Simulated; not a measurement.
# In2Au (Fm-3m): a series of runs

One crystal, In2Au, is run at these levels: revPBE, BLYP, PBE; tasks: relaxation of cell and atoms, single point.

Everything below comes from runs of the program. Logs are shortened: lines on timing, memory, paths and dates and some standing lists are left out, and cuts for length are marked.

**1. Starting point**

Symmetry: Fm-3m, No. 225, cubic system. Conventional cell: a = 6.502 Å, b = 6.502 Å, c = 6.502 Å, α = 90.00°, β = 90.00°, γ = 90.00°. Au (site symmetry m-3m) is surrounded by 8 In at 2.82 Å. In (site symmetry -43m) has 4 Au at 2.82 Å as nearest neighbours.

**2. Relaxation of cell and atoms, revPBE**

File input.yaml:

```yaml
crystal:
  lattice:
    - [0.0, 3.251, 3.251]
    - [3.251, 0.0, 3.251]
    - [3.251, 3.251, 0.0]
  atoms:
    - { symbol: Au, position: [0.0, 0.0, 0.0] }
    - { symbol: In, position: [0.75, 0.75, 0.75] }
    - { symbol: In, position: [0.25, 0.25, 0.25] }
hamiltonian:
  xc: revpbe
  pseudopotentials: { kind: paw }
kpoints:
  mp_grid: { grid: [7, 7, 7] }
scf:
  occupations: { method: fermi_dirac, width: 0.05 }
output:
  forces: true
  stress: true
relax:
  f_tol: 0.01
  max_steps: 40
  cell: { stress_tol: 0.05 }
```

Potentials or basis: built-in PAW.

Command:

```bash
dft run input.yaml --threads 2 --pin off --max-ram 5632MiB --backend cpu --events-out ev --progress --plain --runs-dir out
```

Output:

```text
Warning: RAYON_NUM_THREADS=2 ignored (pool sized by the plan → 2); use --threads N
Engine: dft, x86_64-unknown-linux-gnu
Pseudopotentials: kind: paw
Pseudopotential: Au, paw, valence charge 19, recommended cutoff 420 eV (normal), Au.paw
Pseudopotential: In, paw, valence charge 13, recommended cutoff 420 eV (normal), In.paw
Functional definition: revPBE
  parameter kappa = 1.245
  parameter beta = 0.06672455060314922
  exchange = pbe_x(kappa = kappa, mu = beta*pi^2/3)
  correlation = pbe_c(beta = beta)
Crystal: 3 atoms, lattice volume = 68.720 Å³
Basis set: ecut = 420 eV, 1363 PW (Γ), exchange–correlation on 64×64×64 points (8 copies of the dense FFT grid, shifted against one another)
Bands: 27, of which v1, the nominal top of the filled ones, is band 23 counted from 1 (22 counted from 0)
Symmetry: 48 space group operations
Space group: Fm-3m (ITA 225), of the structure as read, at distance tolerance 4.1e-5 Å
k-points: 20 of 343
Non-local potential: Au, projectors of the file, l = 0: 3, l = 1: 2, l = 2: 2, l = 3: 1
Non-local potential: In, projectors of the file, l = 0: 2, l = 1: 2, l = 2: 2, l = 3: 2
PAW form: soft (Blöchl's): semilocal exchange-correlation on the pseudo side does not see the compensation charge
PAW frozen core: Au, regenerated for the run's functional, and the local potential with it (the file was generated under x = pbe(κ = 0.804, μ = 0.2195149727645171), c = pbe(β = 0.06672455060314922))
PAW frozen core: In, regenerated for the run's functional, and the local potential with it (the file was generated under x = pbe(κ = 0.804, μ = 0.2195149727645171), c = pbe(β = 0.06672455060314922))
PAW one-centre angular grid: Au, 590 points (default); XC on 64 Gauss nodes
PAW one-centre angular grid: In, 590 points (default); XC on 64 Gauss nodes
Initial density: superposition of atomic densities (neutral atoms: chi_scale 0, normalization atom), corrected by the library's trained network
Initial wavefunctions: pseudopotential atomic-orbital guess
Functional: x = revpbe(κ = 1.245, μ = 0.2195149727645171), c = pbe(β = 0.06672455060314922)
SCF iter   1: F=—  HF=-24367.633660 eV  |F-HF|=—  |Δ(HF+E_count)|=         —  Δρ=2.93e-3  dr2=5.37e-3  ethr=1.77e-3  ⟨swp⟩=6.0  Hψ=2210  notcnv=0
preconditioner: auto → LDOS  [metal: Δε(μ)=0.043 eV  Ē_g=14.005 eV  σ=0.050 eV  W_gap=0.21  n_scr=14 (ndim 8)  ℏωp=27.2 eV  f_vac=0.044  D(μ)=1.85/eV (n_scr^D=14)  β→1.0]
SCF iter   2: F=—  HF=-24367.634471 eV  |F-HF|=—  |Δ(HF+E_count)|=   8.11e-4  Δρ=2.58e-3  dr2=3.72e-3  ethr=1.19e-5  ⟨swp⟩=2.0  Hψ=1206  notcnv=0  defer=5
SCF iter   3: F=—  HF=-24367.633010 eV  |F-HF|=—  |Δ(HF+E_count)|=   1.46e-3  Δρ=2.45e-4  dr2=5.64e-5  ethr=8.28e-6  ⟨swp⟩=2.0  Hψ=898  notcnv=0  defer=5
SCF iter   4: F=—  HF=-24367.633042 eV  |F-HF|=—  |Δ(HF+E_count)|=   3.16e-5  Δρ=9.21e-5  dr2=5.04e-6  ethr=1.25e-7  ⟨swp⟩=2.0  Hψ=701  notcnv=0  defer=5
[... 41 lines left out ...]
Initial wavefunctions: pseudopotential atomic-orbital guess (no wavefunctions were taken with the density)
iter 1 solved again at ethr=4.13e-8 eV; its pass at ethr=3.10e-3 eV (dr2=1.86e-5 eV) is discarded
SCF iter   1: F=—  HF=-24367.822692 eV  |F-HF|=—  |Δ(HF+E_count)|=         —  Δρ=5.07e-4  dr2=1.28e-5  ethr=4.13e-8  ⟨swp⟩=3.4  Hψ=3754  notcnv=0
preconditioner: auto → none  [insulator: Δε(μ)=0.198 eV  Ē_g=13.332 eV  σ=0.050 eV  W_gap=0.75  n_scr=14 (ndim 8)  ℏωp=25.6 eV  f_vac=0.056  D(μ)=0.75/eV (n_scr^D=0)  ε∞_Penn≈4.7]
SCF iter   2: F=—  HF=-24367.825747 eV  |F-HF|=—  |Δ(HF+E_count)|=   3.05e-3  Δρ=2.48e-4  dr2=2.33e-6  ethr=2.84e-8  ⟨swp⟩=2.1  Hψ=911  notcnv=0
SCF iter   3: F=—  HF=-24367.826694 eV  |F-HF|=—  |Δ(HF+E_count)|=   9.47e-4  Δρ=7.22e-5  dr2=1.40e-6  ethr=5.18e-9  ⟨swp⟩=2.1  Hψ=992  notcnv=0
SCF iter   4: F=—  HF=-24367.826750 eV  |F-HF|=—  |Δ(HF+E_count)|=   5.54e-5  Δρ=3.33e-5  dr2=5.40e-7  ethr=3.12e-9  ⟨swp⟩=2.0  Hψ=900  notcnv=0
SCF iter   5: F=—  HF=-24367.826759 eV  |F-HF|=—  |Δ(HF+E_count)|=   9.73e-6  Δρ=1.42e-5  dr2=9.97e-8  ethr=1.20e-9  ⟨swp⟩=2.0  Hψ=677  notcnv=0
SCF iter   6: F=—  HF=-24367.826761 eV  |F-HF|=—  |Δ(HF+E_count)|=   2.05e-6  Δρ=3.23e-6  dr2=6.31e-9  ethr=2.22e-10  ⟨swp⟩=2.0  Hψ=694  notcnv=0
SCF iter   7: F=—  HF=-24367.826762 eV  |F-HF|=—  |Δ(HF+E_count)|=   1.06e-7  Δρ=3.30e-7  dr2=1.61e-10  ethr=1.40e-11  ⟨swp⟩=2.0  Hψ=706  notcnv=0
SCF iter   8: F=-24367.826762 eV  HF=-24367.826762 eV  |F-HF|=3.64e-12  |Δ(HF+E_count)|=  7.24e-10  Δρ=3.23e-8  dr2=3.15e-13  ethr=1.00e-12  ⟨swp⟩=6.5  Hψ=2483  notcnv=0
SCF 5 converged in 8 iterations: F = -24367.826762 eV  dr2 = 3.15e-13
relax step   5: F+E_penalty+E_count = -24367.82676160 eV  Δ(F+E_penalty+E_count) = -2.635e-3 eV  max|allowed force component| = 2.405e-16 eV/Å  Δτ_max = 0.0000 Å  P = -0.016 GPa  Ω = 77.608 Å³  stress off target by 1.64e-2 GPa  SCF on the basis re-selected at this cell (its energy is not comparable with the rows above)  (8 SCF iters)
basis re-selected at this cell: Δ(F+E_penalty+E_count) = -2.635e-3 eV, ΔP = -0.027 GPa vs the last step (what re-selecting the basis moved, of the pressure what is left beyond the Pulay correction that the steps carried, after the strain that the cell walked since its last selection, with what the two solves' SCF thresholds leave and, on support functions, any second-order correction that the steps lacked; it is no measure of the basis error at this ecutwfc). The dense FFT grid was sized anew with the basis: this SCF ran on 36×36×36 points, the steps before it on 32×32×32, so part of this shift can come from that change (see relax.cell in the input reference). This SCF's stress stands 1.64e-2 GPa from its target on what of the cell is left free (relax.cell.stress_tol is 5.00e-2 GPa) and its largest allowed force component is 2.41e-16 eV/Å (relax.f_tol is 1.00e-2 eV/Å): within both
SCF converged after 8 iterations
Free energy (F): -24367.826762 eV
Harris-Foulkes:  -24367.826762 eV  (|F-HF|=3.64e-12)
Internal energy: -24367.819880 eV  (E = F + TS)
E sigma→0 (E₀):  -24367.823321 eV
Entropy (-TS):   -0.006882 eV (-2.294 meV/atom)
Fermi energy:    11.130926 eV
--- Per-component energies (eV) ---
  E_band       = -421.138425
  E_kinetic    = 1086.718669
  E_local      = -4968.588773  (includes V_loc(G=0)·N_el)
  E_nonlocal   = 804.139751
  E_hartree    = 2046.280799
  E_xc         = -659.838868
  E_vxc        = -473.326642  (∫ρ·V_xc dr)
  E_paw        = -18034.693383  (= ΣΔE_a)
  E_vpaw       = -962.644519  (= ΣTr[D̂ρ^β])
  E_aug_tail   = 0.001508  (compensation charges beyond the density's cutoff)
  E_ewald      = -4641.902051
  E_core_change = 0.062468  (= ΣΔE_core)
  E_smearing   = -0.006882  (= −TS)
  E_closure    = 0.000000  (closes the sum)
  Σ components = -24367.826762   (vs F -24367.826762, Δ=0.00e0)
--- Forces (eV/Å), atoms counted from 1 ---
  atom   1  Au    -0.00000000    -0.00000000     0.00000000
  atom   2  In     0.00000000    -0.00000000    -0.00000000
  atom   3  In    -0.00000000     0.00000000     0.00000000
  max |Σ_I F_I| component: 1.11e-16 eV/Å
--- Stress (GPa, compression-positive) ---
       -0.016405       0.000000       0.000000
        0.000000      -0.016405       0.000000
        0.000000       0.000000      -0.016405
  P = ⅓ Tr σ = -0.0164 GPa (-0.164 kbar)
--- Relaxed structure (4 steps of the walk, 4 accepted, 1 SCFs on fresh bases) ---
  F+E_penalty+E_count = -24367.82676160 eV   max|allowed force component| = 2.405e-16 eV/Å   (the final SCF, on the basis selected at the relaxed cell)
  cell:  # Å, volume = 77.6082 Å³
    - [9.784706606919813e-34, 3.385524440559475, 3.385524440559475]
    - [3.385524440559475, -5.182948739710984e-34, 3.385524440559475]
    - [3.385524440559475, 3.385524440559475, -8.27997955345533e-35]
  atoms:
    - { symbol: Au, position: [1.0804311315422134e-34, -1.3488676144860663e-34, -1.5473666229464635e-34] }
    - { symbol: In, position: [0.75, 0.75, 0.75] }
    - { symbol: In, position: [0.24999999999999997, 0.24999999999999997, 0.24999999999999997] }
```

Run time: 5.5 s. Hardware: 2 threads of Intel Xeon Platinum 8259CL at 2.50GHz (Skylake/Cascade Lake), shared host; peak memory 0.44 GiB.

Results:

```
Free energy                            : -24367.8268 eV
Relaxed volume                         : 25.87 Å³/atom
Relaxed cell                           : a = 4.788 Å, b = 4.788 Å, c = 4.788 Å, α = 60.00°, β = 60.00°, γ = 60.00°
Space group after relaxing (to 0.05 Å) : Fm-3m (No. 225)
Energy gained by relaxing              : 64.6 meV/atom
Ionic steps                            : 5
Pressure after relaxing                : 0.0 GPa
```

Step by step:
| step | energy change (eV) | largest force (eV/Å) | volume (Å³) |
| --- | --- | --- | --- |
| 1 | 0.0000 | 0.0000 | 68.72 |
| 2 | -0.1854 | 0.0000 | 79.27 |
| 3 | -0.1908 | 0.0000 | 77.92 |
| 4 | -0.1911 | 0.0000 | 77.61 |
| 5 | -0.1937 | 0.0000 | 77.61 |

Final structure:
```yaml
crystal:
  lattice:
    - [0.00000, 3.38552, 3.38552]
    - [3.38552, 0.00000, 3.38552]
    - [3.38552, 3.38552, 0.00000]
  atoms:
    - { symbol: Au, position: [0.00000, 0.00000, 0.00000] }
    - { symbol: In, position: [0.75000, 0.75000, 0.75000] }
    - { symbol: In, position: [0.25000, 0.25000, 0.25000] }
```

Caveat: the plane-wave basis is chosen anew once the cell has moved, so the energies of steps on either side of that aren't comparable; the volume moved by +13 % from the deposited cell, more than functionals usually miss; the PAW data sets come from PBE, with cores solved anew for the run's functional, which leaves a small shift of forces and pressure.

[end of part 1 of 2]
